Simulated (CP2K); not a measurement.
YSb, 2 atoms in the cell. It takes space group Fm-3m (No. 225, cubic). The conventional cell has a = 6.190 Å, b = 6.190 Å, c = 6.190 Å, α = 90.00°, β = 90.00°, γ = 90.00°. Sb (site symmetry m-3m) is surrounded by 6 Y at 3.09 to 3.10 Å. Around Y (site symmetry m-3m) lie 6 Sb at 3.09 to 3.10 Å. 

- Program: CP2K 2026.2
- Task: band structure
- Functional: r2SCAN
- Potentials or basis: POTENTIAL_UZH Sb GTH-SCAN-q5, Y GTH-SCAN-q11; TZVP-MOLOPT-SCAN-GTH basis
- Density cutoff: 9184 eV
- k mesh: 8 × 8 × 8
- Occupations: fermi-dirac, width 0.05 eV
- Spin: no spin polarisation
- SCF solver: diagonalisation with k points
- Quickstep method: GPW
- EPS_DEFAULT: 1.0E-9
- EPS_SCF: 1.0E-6
- MAX_SCF: 100
- SCF_GUESS: ATOMIC
- k points reduced by the point group: yes
- Mesh centred on Gamma: yes
- CHOLESKY: OFF
- EPS_EIGVAL: 1.0E-7
- MIXING METHOD: BROYDEN_MIXING
- MIXING ALPHA: 0.4
- NBUFFER: 8
- NGRIDS: 4
- Basis sets: Sb TZVP-MOLOPT-SCAN-GTH-q5, Y TZVP-MOLOPT-SCAN-GTH-q11
- Potentials: Sb GTH-SCAN-q5 of POTENTIAL_UZH, Y GTH-SCAN-q11 of POTENTIAL_UZH
- ADDED_MOS: [13]
- Points a segment of the path (NPOINTS): 8
- Bands added on the path: 4
- REL_CUTOFF (Ry): 60 Ry
- MIXING BETA (1/bohr): 1.5 1/bohr
- CUTOFF of the grids: 675 Ry

Potentials or basis: POTENTIAL_UZH Sb GTH-SCAN-q5, Y GTH-SCAN-q11; TZVP-MOLOPT-SCAN-GTH basis.

Launch:

```console
$ OMP_NUM_THREADS=1 cp2k.psmp -i ysb_bands.inp -o ysb_bands.out
```

Hardware: 1 thread of Intel(R) Xeon(R) Platinum 8488C (Sapphire Rapids), with other jobs on the host.

Question: Estimate the wall time of this run.

Answer: Run time: 4.1 min on 1 thread of Intel(R) Xeon(R) Platinum 8488C (Sapphire Rapids), on a shared host, peak memory 0.5 GiB. Counts: scf iterations 15, k points 29, basis 52, bands 21, force evaluations 1.
